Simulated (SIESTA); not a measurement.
# Hf: equation of state with LDA

The system is Hf.

```
CELL_PARAMETERS angstrom
-1.80500 1.80500 1.80500
1.80500 -1.80500 1.80500
1.80500 1.80500 -1.80500
ATOMIC_POSITIONS crystal
Hf 0.00000 0.00000 0.00000
```

This isn't the form of Hf at room conditions, which is hcp.

```json
{
 "Program": "SIESTA 5.4.2",
 "Task": "equation of state",
 "Functional": "LDA",
 "Potentials or basis": "PseudoDojo 0.4 standard (LDA files)",
 "Basis": "DZP (energy shift 0.003 Ry; two zetas on semicore shells)",
 "Grid cutoff": "800 Ry",
 "Energy shift": "0.003 Ry",
 "k mesh": "10 × 10 × 10",
 "Occupations": "fermi-dirac, width 0.05 eV",
 "Spin": "no spin polarisation"
}
```

| Property | Result |
| --- | --- |
| Equilibrium volume | 20.43 Å³/atom (rough: see the caveat) |
| Bulk modulus | 134 GPa (rough) |

Energy against volume, from the lowest point:
```csv
volume (Å³/atom),energy (meV/atom)
22.112,0.00
22.582,28.93
23.052,62.92
23.523,101.45
23.993,143.98
24.464,189.94
24.934,238.99
```

All runs of the series together: 3.6 min on 1 thread of Arm Neoverse V2, on a shared host.

Caveat: the minimum lies near or beyond the end of the volumes run; short orbitals over semicore shells can move pressures by several GPa; the basis of atomic orbitals isn't converged, which shifts pressures, moduli and gaps. The run has no spin-orbit coupling, so splittings on Hf are missing.
